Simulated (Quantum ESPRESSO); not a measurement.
Runs of Quantum ESPRESSO 7.5 on CdS (Hawleyite). It takes space group F-43m (No. 216, cubic). Conventional cell: a = 5.833 Å, b = 5.833 Å, c = 5.833 Å, α = 90.00°, β = 90.00°, γ = 90.00°. Cd (site symmetry -43m) has 4 S at 2.53 Å as nearest neighbours. S (site symmetry -43m) has 4 Cd at 2.53 Å as nearest neighbours. 

```tsv
level	potentials or basis	k mesh	k mesh of the self-consistent run	form of the LDA	mesh quality	gap on the mesh (eV)
PBEsol	PseudoDojo 0.4.1 SR PBEsol standard	10 × 10 × 10	10 × 10 × 10	-	not flagged	1.00
PBE	PseudoDojo 0.4.1 SR PBE standard	10 × 10 × 10	10 × 10 × 10	-	not flagged	1.15
PBE	PseudoDojo 0.4.1 SR PBE standard	14 × 14 × 14	14 × 14 × 14	-	not flagged	1.15
LDA	PseudoDojo 0.4.1 SR LDA standard	4 × 4 × 4	8 × 8 × 8	PW92	coarse	(a)
PBEsol	PseudoDojo 0.4.1 SR PBEsol standard	4 × 4 × 4	8 × 8 × 8	-	coarse	1.00
PBE	PseudoDojo 0.4.1 SR PBE standard	3 × 3 × 3	-	-	coarse	1.11
```

Alike in all rows: task single point; no spin polarisation; cell as given; cutoff (eV) 1388; smearing fixed.

Fill in the values left out.

(a) 0.86.

Caveats: some runs use coarse meshes; a mesh with odd counts misses the zone's faces, so its gaps can be larger than the crystal's (some runs); an odd mesh through Γ misses points on the zone boundary, where band edges often lie (some runs).

A k mesh can miss the band edges, and the runs leave out spin-orbit coupling on Cd.

Not every run made on this cell is shown here.

Wall time of the runs with 2 atoms in the input: LDA single point, 44 s; PBE single point (3 runs), 38 s to 7.5 min each; PBEsol single point (2 runs), 2 to 8 min each. They ran on one thread of various AMD EPYC, Arm Neoverse and Intel Xeon processors. Each time covers all that its run computed. The hosts were shared, so the times are rough.
